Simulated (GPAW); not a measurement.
MgAl2C2 in GPAW: the effect of strain

Crystal: MgAl2C2.

```xyz
5
Lattice="3.3095 0.0000 0.0000 -1.6547 2.9246 0.0000 0.0000 0.0000 5.8170" Properties=species:S:1:pos:R:3 pbc="T T T"
Al    1.6547    0.9749    3.6222
Al    0.0000    1.9497    2.1948
Mg    0.0000    0.0000    0.0000
C     1.6547    0.9749    1.5438
C     0.0000    1.9497    4.2732
```

The cell isn't the ideal one: strain = -0.02.

Alike in all runs:

```yaml
Program: GPAW 26.7.0
Task: single point
Functional: PBE
Potentials_or_basis: GPAW PAW data sets (gpaw-data 1.2.1)
Cutoff: 800 eV
Basis: pw
k_mesh: 7 × 7 × 4
Occupations: fermi-dirac, width 0.05 eV
Spin: no spin polarisation
Maxiter: 150
```

```tsv
strain	gap on the mesh (eV)	pressure (GPa)	largest force (eV/Å)
-0.02	?	?	?
-0.01	1.59	5.2	3.16
-0.04	1.39	10.9	3.37
```

Q: What does the run with strain -0.02 give?

A: gap on the mesh 1.53 eV; pressure 7.0 GPa; largest force 3.23 eV/Å.

Caveats: the density grid can change from cell to cell, which puts small steps into energies and stress; an odd mesh through Γ misses points on the zone boundary, where band edges often lie; forces of over 1 eV/Å show positions far from the minimum, so gaps and moduli don't describe the material at rest.

Time and hardware: 3 timed runs behind this (PBE single point; inputs of 5 atoms) took 89 s to 2.3 min of wall time each, on one thread of Arm Neoverse N1 or Arm Neoverse V1. The hosts were shared, so the times are rough.
